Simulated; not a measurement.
Runs of the program on TaP. The structure is tetragonal, space group I4_1md (No. 109). Conventional cell: a = 3.325 Å, b = 3.325 Å, c = 11.401 Å, α = 90.00°, β = 90.00°, γ = 90.00°. Ta (site symmetry 2mm) has 6 P at 2.53 to 2.54 Å as nearest neighbours. Around P (site symmetry 2mm) lie 6 Ta at 2.53 to 2.54 Å. The cell is a database's computed one.

```tsv
task	level	spin	k mesh	smearing	atoms under strain	points for each segment of the path	gap on the mesh (eV)	pressure (GPa)	largest force (eV/Å)
phonons	PBEsol	off	8 × 8 × 8	fermi-dirac 0.05 eV	-	-	none	-	-
elastic constants	PBEsol	off	8 × 8 × 8	fermi-dirac 0.05 eV	clamped	-	none	-4.1	0.02
single point	PBEsol	off	11 × 11 × 11	gaussian 0.05 eV	-	-	none	(a)	0.01
band structure	BLYP	SOC, no magnetisation	8 × 8 × 8	gaussian 0.01 eV	-	14	none	10.3	0.01
```

Alike in all rows: potentials or basis built-in PAW; cell as given; cutoff (eV) 420.

Fill in the values left out.

(a) -4.2.

Caveats: the PAW data sets come from PBE, with cores solved anew for the run's functional, which leaves a small shift of forces and pressure; the cell is more than 3 GPa from zero pressure, which shifts response properties (some runs); elastic constants of metals need much finer meshes, so these are rough (some runs).

A k mesh can miss the band edges, and rows without SOC leave out spin-orbit coupling on Ta.

A gap of «none» marks a metal or a gap under the smearing width.

Wall time of the runs: PBEsol single point (4 atoms), 7 s; BLYP band structure with spin-orbit coupling (4 atoms), 31 s; PBEsol elastic-constant run (4 atoms), 41 s; PBEsol phonon run, 60 s. They ran on 2 threads of Intel Xeon Platinum 8488C (Sapphire Rapids). This isn't a like-for-like benchmark. The hosts were shared, and the program was a development build.
